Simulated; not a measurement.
TiSi:

```xyz
2
Lattice="3.7989 0.0000 0.0000 0.0000 1.8067 2.1395 0.0000 -1.8067 2.1395" Properties=species:S:1:pos:R:3 pbc="T T T"
Ti    0.0000    0.0000    0.1919
Si    1.8995    0.0000    2.3819
```

The cell comes from a database or a generator and needn't be the stable form of this composition.

Base run:

```yaml
Program: an electronic-structure code
Functional: PBEsol
Potentials_or_basis: built-in PAW
Cutoff: "420 eV (not typed: the program's choice for these potentials)"
k_mesh: 7 × 10 × 10
Occupations: fermi-dirac, width 0.05 eV
Spin: no spin polarisation
Hubbard_terms: Ti d U = 5 eV
```

Its results: band gap on the k mesh none (metal or under the smearing width); pressure 4.9 GPa; largest force 0.075 eV/Å.

Problem. The run is repeated on the same cell with these changes: hubbard terms from Ti d U = 5 eV to Ti d U = 6 eV. What comes out?

Solution. Band gap on the k mesh none (metal or under the smearing width); pressure 8.1 GPa; largest force 0.087 eV/Å.

Caveats: U without spin polarisation on a metal has little footing; the PAW data sets come from PBE, with cores solved anew for the run's functional, which leaves a small shift of forces and pressure; the U is typed as a test and isn't derived for this compound.

Run times: of two timed runs behind this (PBEsol+U band structure; inputs of 2 atoms), the shorter took 6 s of wall time and the longer 6.5 s, on 2 threads of Arm Neoverse V2. Launch command: `dft run input.yaml --threads 2 --pin off --max-ram 5632MiB --backend cpu --events-out ev --progress --plain --runs-dir out`. The hosts were shared, and the program was a development build.
